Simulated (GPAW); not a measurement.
The system is La.

```
La
1.0
     3.75000    0.00000    0.00000
    -1.87500    3.24760    0.00000
     0.00000    0.00000    6.07000
La
2
Direct
  0.66667 0.33333 0.75000
  0.33333 0.66667 0.25000
```

This isn't the form of La at room conditions, which is double hcp.

| Item | Value |
| --- | --- |
| Program | GPAW 26.7.0 |
| Task | relaxation of cell and atoms |
| Functional | SCAN |
| Dispersion | D3 |
| Potentials or basis | GPAW PAW data sets (gpaw-data 1.2.1) |
| Cutoff | 800 eV |
| Basis | pw |
| k mesh | 6 × 6 × 3 |
| Occupations | fermi-dirac, width 0.05 eV |
| Spin | no spin polarisation |

At the start: pressure 0.1 GPa; volume 36.96 Å³/atom.

Problem. How do energy, volume and symmetry change on relaxing?

Solution. Over 18 steps the energy falls by 6.0 meV/atom and the volume is 37.25 Å³/atom (+0.8 %); space group P6_3/mmc (No. 194, to 0.05 Å).

The path:
| step | energy change (eV) | largest force (eV/Å) | pressure (GPa) | volume (Å³) |
| --- | --- | --- | --- | --- |
| 1 | 0.0000 | 0.0000 | 0.12 | 73.92 |
| 2 | -0.0006 | 0.0000 | 0.12 | 73.95 |
| 3 | -0.0017 | 0.0001 | 0.10 | 74.02 |
| 4 | -0.0031 | 0.0001 | 0.08 | 74.10 |
| 5 | -0.0047 | 0.0000 | 0.06 | 74.21 |
| 6 | -0.0065 | 0.0002 | 0.03 | 74.33 |
| 7 | -0.0084 | 0.0000 | 0.00 | 74.45 |
| 8 | -0.0102 | 0.0000 | -0.03 | 74.57 |
| 9 | -0.0117 | 0.0005 | -0.06 | 74.66 |
| 10 | -0.0118 | 0.0002 | -0.05 | 74.63 |
| 11 | -0.0118 | 0.0010 | -0.05 | 74.63 |
| 12 | -0.0118 | 0.0001 | -0.05 | 74.62 |
| 13 | -0.0119 | 0.0003 | -0.04 | 74.60 |
| 14 | -0.0119 | 0.0004 | -0.03 | 74.59 |
| 15 | -0.0120 | 0.0001 | -0.03 | 74.56 |
| 16 | -0.0120 | 0.0004 | -0.02 | 74.54 |
| 17 | -0.0120 | 0.0003 | -0.01 | 74.52 |
| 18 | -0.0120 | 0.0001 | 0.00 | 74.49 |

Final structure:
```cif
data_structure
_symmetry_space_group_name_H-M 'P 1'
_symmetry_Int_Tables_number 1
_cell_length_a 3.8224
_cell_length_b 3.8224
_cell_length_c 5.8872
_cell_angle_alpha 90.000
_cell_angle_beta 90.000
_cell_angle_gamma 120.000
_cell_volume 74.49
loop_
_atom_site_label
_atom_site_type_symbol
_atom_site_fract_x
_atom_site_fract_y
_atom_site_fract_z
_atom_site_occupancy
La1 La 0.66667 0.33333 0.75000 1
La2 La 0.33333 0.66667 0.25000 1
```

Caveat: one-centre terms of the f shell are cut off; the real-space grid changes only in steps as the cell moves; the PAW data sets were made with another functional, which shifts forces and pressure a little; pairwise dispersion overbinds metals, which lowers pressure and volume.

The SCAN+D3 cell relaxation behind this (2 atoms in its input) took 30 min of wall time on one thread of Arm Neoverse V2. The host was shared with other jobs, which can slow a run.
